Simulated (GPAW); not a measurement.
Crystal: Sn2Ir.

```
Ir Sn
1.0
     0.00000    3.16900    3.16900
     3.16900    0.00000    3.16900
     3.16900    3.16900    0.00000
Ir Sn
1 2
Direct
  0.00000 0.00000 0.00000
  0.75000 0.75000 0.75000
  0.25000 0.25000 0.25000
```

* Program: GPAW 26.7.0
* Task: relaxation of cell and atoms
* Functional: PBEsol
* Dispersion: D3
* Potentials or basis: PAW data sets generated in the run's folder for this functional
* Cutoff: 600 eV
* Basis: pw
* k mesh: 7 × 7 × 7
* Occupations: fermi-dirac, width 0.05 eV
* Spin: no spin polarisation

At the start: pressure -3.1 GPa; volume 21.22 Å³/atom.

Question: How do energy, volume and symmetry change on relaxing?

Answer: Over 3 steps the energy falls by 5.2 meV/atom and the volume is 20.69 Å³/atom (-2.5 %); space group Fm-3m (No. 225, to 0.05 Å).

The path:
| step | energy change (eV) | largest force (eV/Å) | pressure (GPa) | volume (Å³) |
| --- | --- | --- | --- | --- |
| 1 | 0.0000 | 0.0000 | -3.11 | 63.65 |
| 2 | -0.0066 | 0.0000 | -2.39 | 63.28 |
| 3 | -0.0155 | 0.0000 | 0.14 | 62.08 |

Final structure:
```cif
data_structure
_symmetry_space_group_name_H-M 'P 1'
_symmetry_Int_Tables_number 1
_cell_length_a 4.4445
_cell_length_b 4.4445
_cell_length_c 4.4445
_cell_angle_alpha 60.000
_cell_angle_beta 60.000
_cell_angle_gamma 60.000
_cell_volume 62.08
loop_
_atom_site_label
_atom_site_type_symbol
_atom_site_fract_x
_atom_site_fract_y
_atom_site_fract_z
_atom_site_occupancy
Ir1 Ir 0.00000 0.00000 0.00000 1
Sn1 Sn 0.75000 0.75000 0.75000 1
Sn2 Sn 0.25000 0.25000 0.25000 1
```

Caveat: the real-space grid changes only in steps as the cell moves; pairwise dispersion overbinds metals, which lowers pressure and volume.

The PBEsol+D3 cell relaxation behind this (3 atoms in its input) took 2 min (wall time) on one thread of Arm Neoverse V1. The host was shared, so the time is rough.
